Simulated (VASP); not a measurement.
# Si (Fd-3m) in VASP: further runs

One crystal, Si, is run at these levels: LDA; tasks: single point.

Program: VASP 6.6.1. These are calculated values, not measurements. Logs are shortened: lines on timing, memory, paths and dates and some standing lists are left out, and cuts for length are marked.

### Step 1. The undisturbed crystal

It takes space group Fd-3m (No. 227, cubic). The conventional cell has a = 5.444 Å, b = 5.444 Å, c = 5.444 Å, α = 90.00°, β = 90.00°, γ = 90.00°. Si (site symmetry -43m) has 4 Si at 2.36 Å as nearest neighbours.

### Step 2. Single point, LDA (grid = ENCUT=350 dk=0.9 cell=3x3x2 ISMEAR=0 SIGMA=0.05 LREAL=Auto EDIFF=1e-06)

The input, INCAR:

```
SYSTEM = Si
PREC     = Accurate       ! precision mode
ENCUT    = 350            ! plane-wave cutoff, eV
EDIFF    = 1E-6           ! SCF threshold, eV
ISMEAR   = 0              ! smearing method
SIGMA    = 0.05           ! smearing width, eV
LREAL    = Auto         
LASPH    = .True.         ! aspherical terms in the spheres
NELM     = 120            ! most SCF steps
ALGO     = Fast           ! electronic algorithm
ISIF     = 2              ! what is computed and relaxed
LWAVE    = .False.        ! write WAVECAR
LCHARG   = .False.        ! write CHGCAR
NBANDS   = 83             ! bands
NCORE    = 1            
KPAR     = 2
```

The input, KPOINTS:

```
Automatic mesh
0
Gamma
  1 1 2
  0 0 0
```

The input, POSCAR:

```
Si
1.0
    0.0000000000      8.1655535595      8.1655535595
    8.1655535595      0.0000000000      8.1655535595
    5.4437023730      5.4437023730      0.0000000000
Si
36
Direct
    0.1666666667      0.1666666667      0.2500000000
    0.1666666667      0.1666666667      0.7500000000
    0.1666666667      0.5000000000      0.2500000000
    0.1666666667      0.5000000000      0.7500000000
    0.1666666667      0.8333333333      0.2500000000
    0.1666666667      0.8333333333      0.7500000000
    0.5000000000      0.1666666667      0.2500000000
    0.5000000000      0.1666666667      0.7500000000
    0.5000000000      0.5000000000      0.2500000000
    0.5000000000      0.5000000000      0.7500000000
    0.5000000000      0.8333333333      0.2500000000
    0.5000000000      0.8333333333      0.7500000000
    0.8333333333      0.1666666667      0.2500000000
    0.8333333333      0.1666666667      0.7500000000
    0.8333333333      0.5000000000      0.2500000000
    0.8333333333      0.5000000000      0.7500000000
    0.8333333333      0.8333333333      0.2500000000
    0.8333333333      0.8333333333      0.7500000000
    0.2500000000      0.2500000000      0.3750000000
    0.2500000000      0.2500000000      0.8750000000
    0.2500000000      0.5833333333      0.3750000000
    0.2500000000      0.5833333333      0.8750000000
    0.2500000000      0.9166666667      0.3750000000
    0.2500000000      0.9166666667      0.8750000000
    0.5833333333      0.2500000000      0.3750000000
    0.5833333333      0.2500000000      0.8750000000
    0.5833333333      0.5833333333      0.3750000000
    0.5833333333      0.5833333333      0.8750000000
    0.5833333333      0.9166666667      0.3750000000
    0.5833333333      0.9166666667      0.8750000000
    0.9166666667      0.2500000000      0.3750000000
    0.9166666667      0.2500000000      0.8750000000
    0.9166666667      0.5833333333      0.3750000000
    0.9166666667      0.5833333333      0.8750000000
    0.9166666667      0.9166666667      0.3750000000
    0.9166666667      0.9166666667      0.8750000000
```

Potentials or basis: VASP PAW LDA potentials, release 64 (Si).

The run is started by

```
> cat potpaw_LDA.64/Si/POTCAR > POTCAR
> mpirun -np 4 vasp_std > vasp.out
```

OUTCAR:

```text
SYSTEM = Si
   PREC = Accurate
   ENCUT = 350
   EDIFF = 1E-6
   ISMEAR = 0
   LREAL = Auto
   LASPH = .True.
   NELM = 120
   ISIF = 2

 Found      2 irreducible k-points:

 Following reciprocal coordinates:
            Coordinates               Weight
  0.000000  0.000000  0.000000      1.000000
  0.000000  0.000000  0.500000      1.000000
   k-points           NKPTS =      2   k-points in BZ     NKDIM =      2   number of bands    NBANDS=     84
   number of dos      NEDOS =    301   number of ions     NIONS =     36
   total plane-waves  NPLWV = 235200
   dimension x,y,z NGX =    70 NGY =   70 NGZ =   48
   dimension x,y,z NGXF=   140 NGYF=  140 NGZF=   96
   ions per type =              36
   NGX,Y,Z   is equivalent  to a cutoff of  10.08, 10.08, 10.37 a.u.
   NGXF,Y,Z  is equivalent  to a cutoff of  20.15, 20.15, 20.73 a.u.
 SYSTEM =  Si
   PREC   = accura    normal or accurate (medium, high low for compatibility)
   ISTART =      0    job   : 0-new  1-cont  2-samecut
   ICHARG =      2    charge: 1-file 2-atom 10-const
   ISPIN  =      1    spin polarized calculation?
   LNONCOLLINEAR =      F non collinear calculations
   LSORBIT =      F    spin-orbit coupling
   LASPH  =      T    aspherical Exc in radial PAW
   ENCUT  =  350.0 eV  25.72 Ry    5.07 a.u.  17.62 17.62 11.74*2*pi/ulx,y,z
   NELM   =    120;   NELMIN=  2; NELMDL= -5     # of ELM steps
   EDIFF  = 0.1E-05   stopping-criterion for ELM
   LREAL  =      T    real-space projection
   EDIFFG = 0.1E-04   stopping-criterion for IOM
   NSW    =      0    number of steps for IOM
   IBRION =     -1    ionic relax: 0-MD 1-quasi-New 2-CG
   NFREE  =      0    steps in history (QN), initial steepest desc. (CG)
   ISIF   =      2    stress and relaxation
   ISYM   =      2    0-nonsym 1-usesym 2-fastsym
   POTIM  = 0.5000    time-step for ionic-motion
   TEBEG  =    0.0;   TEEND  =   0.0 temperature during run
   PSTRESS=    0.0 pullay stress
   NELECT =     144.0000    total number of electrons
   NUPDOWN=      -1.0000    fix difference up-down
   EMIN   =  10.00;   EMAX   =-10.00  energy-range for DOS
   EFERMI =   0.00;   METHOD = LEGACY
   ISMEAR =     0;   SIGMA  =   0.05  broadening in eV -4-tet -1-fermi 0-gaus
   EFERMI_NEDOS =   21; number of points for ismear=-14 and -15
   IALGO  =     68    algorithm
   IMIX   =      4    mixing-type and parameters
     AMIX     =   0.40;   BMIX     =  1.00
     AMIX_MAG =   1.60;   BMIX_MAG =  1.00
  volume/ion in A,a.u.               =      20.16       136.08
  Fermi-wavevector in a.u.,A,eV,Ry     =   0.954766  1.804247 12.402783  0.911579
  Thomas-Fermi vector in A             =   2.083543
   LORBIT       =      0    0 simple, 1 ext, 2 COOP (PROOUT), +10 PAW based schemes
   GGA     = CA    functional components
   LHFCALC =     F    Hartree Fock is set to
   AEXX    =    0.0000 exact exchange contribution
   IVDW    =     0    specifies the selected vdW correction
   LEPSILON=     F    determine dielectric tensor
   LRPA    =     F    only Hartree local field effects (RPA)
 non-spin polarized calculation
 RMM-DIIS sequential band-by-band and
 Gauss-broadening in eV      SIGMA  =   0.05
  energy-cutoff  :      350.00
  volume of cell :      725.93
 maximum number of plane-waves:     10855
 NGX is ok and might be reduce to    70
   NGX = 35   NGY = 35   NGZ = 23

 number of electron     143.9999994 magnetization

 Free energy of the ion-electron system (eV)
  ---------------------------------------------------
  ext. energy  EPLUGINS =         0.00000000
  ---------------------------------------------------
  free energy    TOTEN  =      -208.12915482 eV

  energy without entropy =     -208.12915482  energy(sigma->0) =     -208.12915482

 E-fermi :   6.0371     XC(G=0):  -9.5592

 val. band max:        5.7667650162   @ k =   0.0000   0.0000   0.0000
 cond. band min:       6.3593995666   @ k =   0.0000   0.0000   0.0000
 fundamental gap:      0.5926345504
 Fermi energy:         6.0370890523

 k-point     1 :       0.0000    0.0000    0.0000
  band No.  band energies     occupation
      1      -6.1693      2.00000
      2      -4.7966      2.00000
      3      -4.7966      2.00000
      4      -4.7966      2.00000
      5      -4.7966      2.00000
      6      -4.2737      2.00000
[... 76 lines left out ...]
     83       7.3725      0.00000
     84       7.3741      0.00000

 k-point     2 :       0.0000    0.0000    0.5000
  band No.  band energies     occupation
      1      -5.3741      2.00000
      2      -5.3741      2.00000
      3      -4.9205      2.00000
      4      -4.9205      2.00000
      5      -4.6568      2.00000
      6      -4.6568      2.00000
[... 76 lines left out ...]
     83       7.7175      0.00000
     84       7.8538      0.00000

------------------------ aborting loop because EDIFF is reached ----------------------------------------

  FORCE on cell =-STRESS in cart. coord.  units (eV):
  Direction    XX          YY          ZZ          XY          YZ          ZX
  --------------------------------------------------------------------------------------
  -------------------------------------------------------------------------------------
  Total       -5.8601491     -5.8601491     -5.7621084     -7.6281296      7.8896902      7.8896901
  in kB      -12.9337248    -12.9337248    -12.7173428    -16.8357711     17.4130521     17.4130520
  external PRESSURE =     -12.8615975 kB  Pullay stress =       0.0000000 kB

 VOLUME and BASIS-vectors are now :
 -----------------------------------------------------------------------------
  energy-cutoff  :      350.00
  volume of cell :      725.93
      direct lattice vectors                 reciprocal lattice vectors
     0.000000000  8.165553559  8.165553559    -0.061232836  0.061232836  0.061232836
     8.165553559  0.000000000  8.165553559     0.061232836 -0.061232836  0.061232836
     5.443702373  5.443702373  0.000000000     0.091849254  0.091849254 -0.091849254

 POSITION                                       TOTAL-FORCE (eV/Angst)
 -----------------------------------------------------------------------------------
      2.72185      2.72185      2.72185        -0.032941     -0.032941      0.020332
      5.44370      5.44370      2.72185        -0.032941     -0.032941      0.020332
      5.44370      2.72185      5.44370        -0.032941     -0.032941      0.020332
      8.16555      5.44370      5.44370        -0.032941     -0.032941      0.020332
      8.16555      2.72185      8.16555        -0.032941     -0.032941      0.020332
     10.88740      5.44370      8.16555        -0.032941     -0.032941      0.020332
[... 28 lines left out ...]
      9.52648      9.52648     14.97018         0.032941      0.032941     -0.020332
     12.24833     12.24833     14.97018         0.032941      0.032941     -0.020332
 -----------------------------------------------------------------------------------
    total drift:                                0.000001      0.000001      0.000001

  FREE ENERGIE OF THE ION-ELECTRON SYSTEM (eV)
  ---------------------------------------------------
  free  energy   TOTEN  =      -208.1291548154 eV

  energy  without entropy=     -208.1291548154  energy(sigma->0) =     -208.12915482
```

Wall time 42 s (4 MPI ranks of Intel Xeon Platinum 8259CL at 2.50GHz (Skylake/Cascade Lake), shared host); peak memory 0.3 GiB.

These settings aren't checked as converged: the numbers below hold their error.

What came out:

```
Free energy            : -208.1292 eV
Pressure               : -1.3 GPa
Band gap on the k mesh : 0.59 eV
```

Caveat: the k mesh is coarse (spacing up to 0.67 Å⁻¹), so the values aren't converged; an odd mesh through Γ misses points on the zone boundary, where band edges often lie; the run breaks the cell's symmetry a little.

### Step 3. Single point, LDA (grid = ENCUT=250 dk=0.45 cell=3x3x2 ISMEAR=0 SIGMA=0.05 LREAL=Auto EDIFF=1e-06)

Changes to INCAR since step 2:

```diff
@@ -2,3 +2,3 @@
 PREC     = Accurate       ! precision mode
-ENCUT    = 350            ! plane-wave cutoff, eV
+ENCUT    = 250            ! plane-wave cutoff, eV
 EDIFF    = 1E-6           ! SCF threshold, eV
```

The input, KPOINTS:

```
Automatic mesh
0
Gamma
  2 2 3
  0 0 0
```

POSCAR is that of step 2.

Potentials or basis: VASP PAW LDA potentials, release 64 (Si).

The run is started by

```
> cat potpaw_LDA.64/Si/POTCAR > POTCAR
> mpirun -np 4 vasp_std > vasp.out
```

Wall time 74 s (4 MPI ranks of Intel Xeon Platinum 8259CL at 2.50GHz (Skylake/Cascade Lake), shared host); peak memory 0.26 GiB.

The run converged, but some of its settings lie outside the range that counts as converged, so its numbers aren't taken as properties of the crystal.

What came out:

```
Free energy            : -213.5687 eV
Band gap on the k mesh : 0.62 eV
```

Caveat: the cutoff is under 1.25 times the usual one of these potentials, so pressure, stress and relaxed cells hold a basis-set (Pulay) error; an odd mesh through Γ misses points on the zone boundary, where band edges often lie.

### Step 4. Single point, LDA (grid = ENCUT=350 dk=0.45 cell=3x3x2 ISMEAR=0 SIGMA=0.05 LREAL=Auto EDIFF=1e-06)

Changes to INCAR since step 3:

```diff
@@ -2,3 +2,3 @@
 PREC     = Accurate       ! precision mode
-ENCUT    = 250            ! plane-wave cutoff, eV
+ENCUT    = 350            ! plane-wave cutoff, eV
 EDIFF    = 1E-6           ! SCF threshold, eV
```

KPOINTS is that of step 3.

POSCAR is that of step 3.

The run is started by

```
> cat potpaw_LDA.64/Si/POTCAR > POTCAR
> mpirun -np 4 vasp_std > vasp.out
```

Run time: 1.8 min. Hardware: 4 MPI ranks of Intel Xeon Platinum 8259CL at 2.50GHz (Skylake/Cascade Lake), shared host; peak memory 0.33 GiB.

The run converged, but some of its settings lie outside the range that counts as converged, so its numbers aren't taken as properties of the crystal.

Results:

```
Free energy            : -213.9575 eV
Pressure               : -2.1 GPa
Band gap on the k mesh : 0.61 eV
```

Caveat: an odd mesh through Γ misses points on the zone boundary, where band edges often lie.

### Step 5. For comparison

An earlier run on the cell as given: functional PBE; potentials or basis VASP PAW PBE potentials, release 64 (Si); cutoff 520 eV; k mesh 8 × 8 × 8; occupations fermi-dirac, width 0.05 eV; no spin polarisation.

* Pressure: 1.3 GPa
* Band gap on the k mesh: 0.63 eV, indirect (least direct gap 2.56 eV)
